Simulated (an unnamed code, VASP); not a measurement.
## CuAu3: VASP beside the unnamed code

File INCAR:

```
SYSTEM = CuAu3
PREC     = Accurate       ! precision mode
ENCUT    = 520            ! plane-wave cutoff, eV
EDIFF    = 1E-7           ! SCF threshold, eV
ISMEAR   = -1             ! smearing method
SIGMA    = 0.05           ! smearing width, eV
LREAL    = .False.        ! projectors in reciprocal space
LASPH    = .True.         ! aspherical terms in the spheres
NELM     = 80             ! most SCF steps
ALGO     = Normal         ! electronic algorithm
ISIF     = 2              ! what is computed and relaxed
LWAVE    = .False.        ! write WAVECAR
LCHARG   = .False.        ! write CHGCAR
GGA      = PE             ! functional
NBANDS   = 30             ! bands
```

Contents of KPOINTS:

```
Automatic mesh
0
Gamma
  7 7 7
  0 0 0
```

POSCAR

```
CuAu3
1.0
    4.0323744272      0.0000000000      0.0000000000
    0.0000000000      4.0323744272      0.0000000000
    0.0000000000      0.0000000000      4.0323744272
Au Cu
3 1
Direct
    0.5000000000      0.5000000000      0.0000000000
    0.5000000000      0.0000000000      0.5000000000
    0.0000000000      0.5000000000      0.5000000000
    0.0000000000      0.0000000000      0.0000000000
```

Contents of input.yaml:

```yaml
crystal:
  lattice:
    - [4.0323744272, 0.0, 0.0]
    - [0.0, 4.0323744272, 0.0]
    - [0.0, 0.0, 4.0323744272]
  atoms:
    - { symbol: Au, position: [0.5, 0.5, 0.0] }
    - { symbol: Au, position: [0.5, 0.0, 0.5] }
    - { symbol: Au, position: [0.0, 0.5, 0.5] }
    - { symbol: Cu, position: [0.0, 0.0, 0.0] }
hamiltonian:
  xc: pbe
  pseudopotentials: { kind: paw }
kpoints:
  mp_grid: { grid: [7, 7, 7] }
scf:
  occupations: { method: fermi_dirac, width: 0.05 }
output:
  forces: true
  stress: true
  eigenvalues: true
```

Change from the starting cell: volume scaled by 1.04.

Alike in both runs: task single point; functional PBE; k mesh 7 × 7 × 7; occupations fermi-dirac, width 0.05 eV; no spin polarisation.

```csv
,VASP,unnamed code
version,VASP 6.6.1,unnamed code
potentials or method,"VASP PAW PBE potentials, release 64 (Au, Cu)",unnamed-code PAW
plane-wave cutoff (eV),520,420
valence electrons in the cell,44,76
```

The unnamed code gave:

```
gap on the k mesh at the Fermi level (eV) : none
pressure (GPa)                            : 1.3
```

Task: Which values does VASP return?

Result: gap on the k mesh at the Fermi level (eV): none; pressure (GPa): 1.1.

A gap of «none» marks a metal or a gap that the smearing closes. With one functional, cell and mesh, what is left measures potentials, basis and numerics. The two sets of potentials don't hold the same shells in valence.

The runs have no spin-orbit coupling, so splittings on Au are missing.

Cost of the runs:

|  | VASP | unnamed code |
| --- | --- | --- |
| wall time | not given | 1.5 s |
| run on | 1 core | 2 threads |
| processor | Intel Xeon Platinum 8488C (Sapphire Rapids) | Arm Neoverse V2 |
| launch command | `mpirun -np 1 vasp_std > vasp.out` | `dft run input.yaml --threads 2 --pin off --max-ram 5120MiB --backend cpu --events-out ev --progress --plain --runs-dir out` |

Each time is that of a single run on a host shared with other jobs, which can slow it. A run may also have computed things that aren't shown. The unnamed code was a development build.
